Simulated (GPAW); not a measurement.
# ZrSe2 (P-3m1) in GPAW: a series of runs

One crystal, ZrSe2, is run at these levels: M06-L, TASK, RPBE; tasks: band structure, Fermi surface.

Program: GPAW 26.7.0. These are calculated values, not measurements. Logs are shortened: lines on timing, memory, paths and dates and some standing lists are left out, and cuts for length are marked. The log counts tension as positive stress, the text compression.

**The experiment to reproduce.**

From “Stress-Tuned Optical Transitions in Layered 1T-MX2 (M= Hf, Zr, Sn; X= S, Se) Crystals”, 2022, arxiv:2210.12074, for a bulk crystal of ZrSe2: band gap 1.2 eV (indirect).

The results are compared with them further down.

**1. The crystal as given**

The structure is trigonal, space group P-3m1 (No. 164). The conventional cell has a = 3.798 Å, b = 3.798 Å, c = 6.192 Å, α = 90.00°, β = 90.00°, γ = 120.00°. Around Zr (site symmetry -3m) lie 6 Se at 2.68 Å. Around Se (site symmetry 3m) lie 3 Zr at 2.68 Å.

**2. Band structure, M06-L, spin-orbit coupling, no magnetisation**

Contents of run.py:

```python
import numpy as np
from ase.dft.bandgap import bandgap
from ase.io import read, write
from ase.units import GPa
from gpaw import GPAW, PW
from gpaw.spinorbit import soc_eigenstates

atoms = read('ZrSe2.cif')

calc = GPAW(mode=PW(600),
            xc='M06-L',
            kpts={'size': (6, 6, 3), 'gamma': True},
            occupations={'name': 'fermi-dirac', 'width': 0.05},
            nbands=24,
            convergence={'density': 1e-05, 'energy': 1e-05},
            maxiter=150,
            txt='gpaw.txt')
atoms.calc = calc
energy = atoms.get_potential_energy()
forces = atoms.get_forces()
stress = atoms.get_stress()
calc.write('gs.gpw')
write('result.traj', atoms)
print(f'Energy: {energy:.6f} eV')
print('Forces (eV/A):')
print(forces.round(4))
print('Stress (GPa):', (stress / GPa).round(3))
print('Fermi level:', round(calc.get_fermi_level(), 4), 'eV')
print(f'Gap: {bandgap(calc)[0]:.4f} eV, direct: {bandgap(calc, direct=True)[0]:.4f} eV')

path = atoms.cell.bandpath('GMKGALHA,LM,KH', npoints=60, eps=1e-4)
bs_calc = calc.fixed_density(kpts=path, symmetry='off', nbands=39,
                             convergence={'bands': 'CBM+6.0', 'eigenstates': 1e-6}, txt='bands.txt')
bs = bs_calc.band_structure()
bs.write('bs.json')
print(f'Gap on the path: {bandgap(bs_calc)[0]:.4f} eV')

soc = soc_eigenstates(bs_calc, theta=90, phi=45, ignore_xc_potential=True)
np.savetxt('soc_bands.dat', soc.eigenvalues(), fmt='%.4f')
mesh = soc_eigenstates('gs.gpw', theta=90, phi=45, ignore_xc_potential=True)
np.savetxt('soc_mesh.dat', mesh.eigenvalues(), fmt='%.4f')
print('Fermi level with spin-orbit coupling:', round(mesh.fermi_level, 4), 'eV')
```

Contents of ZrSe2.cif:

```cif
data_ZrSe2
_cell_length_a 3.79800000
_cell_length_b 3.79800000
_cell_length_c 6.19200000
_cell_angle_alpha 90.00000000
_cell_angle_beta 90.00000000
_cell_angle_gamma 120.00000000
_space_group_name_H-M_alt 'P1'
_space_group_name_Hall 'P 1'
_space_group_IT_number 1
loop_
_space_group_symop_operation_xyz
'x,y,z'
loop_
_atom_site_label
_atom_site_type_symbol
_atom_site_symmetry_multiplicity
_atom_site_Wyckoff_symbol
_atom_site_fract_x
_atom_site_fract_y
_atom_site_fract_z
_atom_site_occupancy
Zr1 Zr 1 a 0.0000000000 0.0000000000 0.0000000000 1
Se1 Se 1 a 0.6666666667 0.3333333333 0.7500000000 1
Se2 Se 1 a 0.3333333333 0.6666666667 0.2500000000 1
```

Potentials or basis: GPAW PAW data sets (gpaw-data 1.2.1), pw.

On the command line:

```sh
$ OMP_NUM_THREADS=1 python run.py
```

gpaw.txt:

```text
__  _  _
 | _ |_)|_||  |
 |__||  | ||/\| - 26.7.0

Input parameters:
  mode=PW(ecut=600.0),
  convergence={'density': 1e-05, 'energy': 1e-05},
  kpts=MonkhorstPack(size=(6, 6, 3), gamma=True),
  maxiter=150,
  nbands=24,
  occupations=Occupations(name='fermi-dirac', width=0.05),
  xc=XC(name='M06-L')

Diagonalizing LCAO Hamiltonian
Converting LCAO to pw mode

            Se

        Se

       Zr

Atoms  # Å, Bohr magnetons
|   | symbol |         x |        y |        z |    initial magnetic moments |
|---|--------|-----------|----------|----------|-----------------------------|
| 0 |     Zr |  0.000000 | 0.000000 | 0.000000 | ( 0.0000,  0.0000,  0.0000) |
| 1 |     Se |  1.899000 | 1.096388 | 4.644000 | ( 0.0000,  0.0000,  0.0000) |
| 2 |     Se | -0.000000 | 2.192776 | 1.548000 | ( 0.0000,  0.0000,  0.0000) |

Unit cell  # Å
| periodic |         x |        y |        z |  lengths |     angles |
|----------|-----------|----------|----------|----------|------------|
|      yes |  3.798000 | 0.000000 | 0.000000 | 3.798000 |  90.000000 |
|      yes | -1.899000 | 3.289164 | 0.000000 | 3.798000 |  90.000000 |
|      yes |  0.000000 | 0.000000 | 6.192000 | 6.192000 | 120.000000 |

Number of symmetries: 12
Symmetry operations  # r_c * U_cc + t_c -> r_c
|    | kind |            matrix            |
|----|------|------------------------------|
|  0 |  σ   |  1, 1, 0,  0,-1, 0,  0, 0, 1 |
|  1 |  S6  |  1, 1, 0, -1, 0, 0,  0, 0,-1 |
|  2 |  E   |  1, 0, 0,  0, 1, 0,  0, 0, 1 |
|  3 |  C2  |  1, 0, 0, -1,-1, 0,  0, 0,-1 |
|  4 |  C2  |  0, 1, 0,  1, 0, 0,  0, 0,-1 |
|  5 |  C3  |  0, 1, 0, -1,-1, 0,  0, 0, 1 |
|  6 |  S6  |  0,-1, 0,  1, 1, 0,  0, 0,-1 |
|  7 |  σ   |  0,-1, 0, -1, 0, 0,  0, 0, 1 |
|  8 |  σ   | -1, 0, 0,  1, 1, 0,  0, 0, 1 |
|  9 |  i   | -1, 0, 0,  0,-1, 0,  0, 0,-1 |
| 10 |  C3  | -1,-1, 0,  1, 0, 0,  0, 0, 1 |
| 11 |  C2  | -1,-1, 0,  0, 1, 0,  0, 0,-1 |

BZ-sampling:
  Number of BZ points: 108
  Number of IBZ points: 17

  Monkhorst-Pack size: [6, 6, 3]
  Monkhorst-Pack shift: [0.08333333333333333, 0.08333333333333333, 0.0]

K-points  # in reciprocal-cell coordinates
|     |                                coordinates |     weight |
|-----|--------------------------------------------|------------|
|   0 | (  0.00000000,   0.00000000,   0.00000000) | 0.00925926 |
|   1 | (  0.00000000,   0.00000000,   0.33333333) | 0.01851852 |
|   2 | (  0.16666667,   0.00000000,  -0.33333333) | 0.05555556 |
|   3 | (  0.16666667,   0.00000000,   0.00000000) | 0.05555556 |
|   4 | (  0.16666667,   0.00000000,   0.33333333) | 0.05555556 |
|   5 | (  0.33333333,  -0.16666667,   0.00000000) | 0.05555556 |
|   6 | (  0.33333333,  -0.16666667,   0.33333333) | 0.11111111 |
|   7 | (  0.33333333,   0.00000000,  -0.33333333) | 0.05555556 |
|   8 | (  0.33333333,   0.00000000,   0.00000000) | 0.05555556 |
|   9 | (  0.33333333,   0.00000000,   0.33333333) | 0.05555556 |
| ... |                                            |            |
|  16 | (  0.50000000,   0.50000000,   0.33333333) | 0.05555556 |

Plane wave coefficients: 2595
Cutoff: 600.0 eV

Spin-components: 1 (collinear spins)
Bands:           24
Projectors:      16
Spin-degeneracy: 2
Datatype:        complex128

Parallelization:
  kpt:    1
  domain: 1
  band:   1

Density:
  Valence electrons: 24.0
  Components: 1
  Grid points: [24 24 35]
  Charge: 0.0  # |e|

Potential:
  Grid points: [24 24 35]

species:
  Zr:
    name:    Zirconium
    Z:       40.0
    valence: 12
    core:    28
    charge:  0.0  # [|e|]
    compensation charges:
      type: gauss
      rc: 0.40  # [Å]
      lmax: 2
    cutoffs:
      filter: 2.39  # [Å]
      core: 1.59  # [Å]
    projectors
    | kind |    occ | energy [eV] | rcut [Å] |
    |------|--------|-------------|----------|
    |   4s |  2.000 |     -54.478 |    1.323 |
    |   5s |  2.000 |      -4.438 |    1.323 |
    |   4p |  6.000 |     -32.467 |    1.334 |
    |   5p |  0.000 |      -1.470 |    1.334 |
    |   4d |  2.000 |      -3.600 |    1.244 |
    |    d |        |      23.611 |    1.244 |

    Using partial waves for Zr as LCAO basis

  Se:
    name:    Selenium
    Z:       34.0
    valence: 6
    core:    28
    charge:  0.0  # [|e|]
    compensation charges:
      type: gauss
      rc: 0.27  # [Å]
      lmax: 2
    cutoffs:
      filter: 1.77  # [Å]
      core: 2.67  # [Å]
    projectors
    | kind |    occ | energy [eV] | rcut [Å] |
    |------|--------|-------------|----------|
    |   4s |  2.000 |     -17.277 |    0.847 |
    |   4p |  4.000 |      -6.512 |    1.005 |
    |    s |        |       9.935 |    0.847 |
    |    p |        |      20.699 |    1.005 |
    |    d |        |       0.000 |    0.847 |

    Using partial waves for Se as LCAO basis

Reference energy: -230100.635496  # eV

eigensolver:
  PPCG
  Converge bands: occupied
  niter=2

density mixing:
  MSR1-Mixer
  Pratt-step length: 0.05
  Maximum mixing coefficient: 0.75
  Old densities: 10
  SVD Regularization: 0.005
  Good broyden scale: 1.0
  Trust region scale: 1.0
  Backstep threshold: 4.0
  History deletion threshold: 6.0
  Fourier metric: weight=20.0, sigma=0.015

occupation numbers:
  Fermi-Dirac:
    width: 0.0500  # eV

poisson solver:
  ecut: 4800.0  # eV

xc functional:
  name: M06-L with 2 nearest neighbor stencil

convergence criteria:
- Maximum integral of absolute [dens]ity change: 1e-05 electrons / valence electron
- Maximum [total energy] change in last 3 cyles: 1e-05 eV / valence electron
- Maximum integral of absolute [eigenst]ate change: 4e-08 eV^2 / valence electron
maximum number of iterations: 150

SCF iterations
|iter     | |      energy | eigst |  dens |
|---------|-|-------------|-------|-------|
|iter:   1| |  136.376957 | +3.18 |       |
|iter:   2| |  -24.255379 | +2.32 | -0.24 |
|iter:   3| |  -38.434501 | +1.27 | -1.04 |
|iter:   4| |  -38.667431 | -0.38 | -1.06 |
|iter:   5| |  -38.564562 | -1.38 | -1.13 |
|iter:   6| |  -38.705740 | -1.93 | -1.32 |
|iter:   7| |  -38.763294 | -1.79 | -1.31 |
|iter:   8| |  -38.841390 | -1.80 | -1.46 |
|iter:   9| |  -38.880144 | -2.72 | -1.71 |
|iter:  10| |  -38.856624 | -2.46 | -1.66 |
|iter:  11| |  -38.870397 | -2.60 | -1.85 |
|iter:  12| |  -38.870666 | -3.21 | -2.09 |
|iter:  13| |  -38.869578 | -2.73 | -2.19 |
|iter:  14| |  -38.868687 | -3.64 | -2.94 |
|iter:  15| |  -38.868496 | -4.08 | -3.26 |
|iter:  16| |  -38.869251 | -4.43 | -3.48 |
|iter:  17| |  -38.868630 | -4.38 | -3.82 |
|iter:  18| |  -38.868164 | -5.26 | -4.07 |
|iter:  19| |  -38.868175 | -5.81 | -4.45 |
|iter:  20| |  -38.868221c| -5.58 | -4.57 |
|iter:  21| |  -38.868180c| -6.42 | -4.71 |
|iter:  22| |  -38.868189c| -5.84 | -4.97 |
|iter:  23| |  -38.868184c| -6.58 | -5.05c|
|iter:  24| |  -38.868184c| -6.72 | -5.32c|
|iter:  25| |  -38.868185c| -7.02 | -5.54c|
|iter:  26| |  -38.868185c| -8.54c| -5.99c|

Converged in 26 steps
Energy contributions relative to reference atoms: (reference = -230100.635496)

Energy contributions:
  Kinetic:          25.998948
  Coulomb:         -29.321335
  Zero:              1.795036
  External:          0.000000
  Xc:              -37.340801
  Entropy:          -0.000064
  Spinorbit:         0.000000
  ----------------------------
  Free energy:     -38.868217
  Extrapolated:    -38.868185

dipole moment: (-6.926747, -11.997477, -22.585791)  # |e|*Ang

Fermi level: 5.964
Eigenvalues  # (at kpt = [0.000, 0.000, 0.000])
| band index |      eig [eV] | occ [0-2] |
|------------|---------------|-----------|
|          0 |       -45.895 |     2.000 |
|        ... |               |           |
|          4 |        -8.003 |     2.000 |
|          5 |        -6.719 |     2.000 |
|          6 |         0.928 |     2.000 |
|          7 |         2.840 |     2.000 |
|          8 |         2.841 |     2.000 |
|          9 |         5.536 |     2.000 |
[... 8 lines left out ...]
|         18 |        10.747 |     0.000 |
|         19 |        15.094 |     0.000 |
|        ... |               |           |
|         23 |        18.884 |     0.000 |

Gap: 0.661 eV
Transition (v -> c):
  (s=0, k=0, n=11, [0.00, 0.00, 0.00]) -> (s=0, k=16, n=12, [0.50, 0.50, 0.33])
Direct/indirect transitions are different
Direct gap: 1.312 eV
Transition at: (s=0, k=0, n=11, [0.00, 0.00, 0.00])

Forces  # eV/Ang
|        x |        y |        z |
|----------|----------|----------|
|  0.00000 |  0.00000 |  0.00000 |  # Zr   0
|  0.00000 |  0.00000 | -0.59776 |  # Se   1
| -0.00000 | -0.00000 |  0.59776 |  # Se   2

Stress tensor  # eV/Ang^3
|         x |         y |         z |
|-----------|-----------|-----------|
| -0.009354 |  0.000000 |  0.000000 |
|  0.000000 | -0.009354 | -0.000000 |
|  0.000000 | -0.000000 | -0.020560 |

# Writing to gs.gpw (mode='')
```

Wall time 4.7 min (1 thread of Arm Neoverse V2, shared host); peak memory 0.49 GiB.

Results:

- Free energy: -38.8682 eV
- Pressure: 2.1 GPa
- Largest force: 0.598 eV/Å
- Band gap on the k mesh: 0.54 eV, indirect (least direct gap 1.19 eV)
- Band gap along the path: 0.46 eV, indirect (least direct gap 1.19 eV)

Forces in eV/Å, atoms in the order of the input:
```
Zr   0.000  0.000  0.000
Se   0.000  0.000 -0.598
Se   0.000  0.000  0.598
```

Levels at the corners of the path, in eV from the valence-band top:
```
point  band 22  band 23  band 24  band 25  band 26  band 27
    Γ    -0.09     0.00     0.00     1.19     1.19     1.20
    M    -2.34    -1.55    -1.55     0.67     0.67     2.65
    K    -2.45    -1.93    -1.93     1.83     1.83     2.65
    Γ    -0.09     0.00     0.00     1.19     1.19     1.20
    A    -0.55    -0.25    -0.25     1.16     1.16     1.17
    L    -1.36    -1.02    -1.02     0.46     0.46     2.64
    H    -2.15    -2.11    -2.11     1.92     1.92     2.25
    A    -0.55    -0.25    -0.25     1.16     1.16     1.17
    L    -1.36    -1.02    -1.02     0.46     0.46     2.64
    M    -2.34    -1.55    -1.55     0.67     0.67     2.65
    K    -2.45    -1.93    -1.93     1.83     1.83     2.65
    H    -2.15    -2.11    -2.11     1.92     1.92     2.25
```

Caveat: spin-orbit coupling was added after a scalar SCF, so levels and gaps hold it while energy, forces, pressure and moments don't; this program's spin-orbit splittings come out too wide for heavy elements; the PAW data sets were made with another functional, which shifts forces and pressure a little; the mesh misses the band edges, which the band path finds closer together.

[end of part 1 of 3]
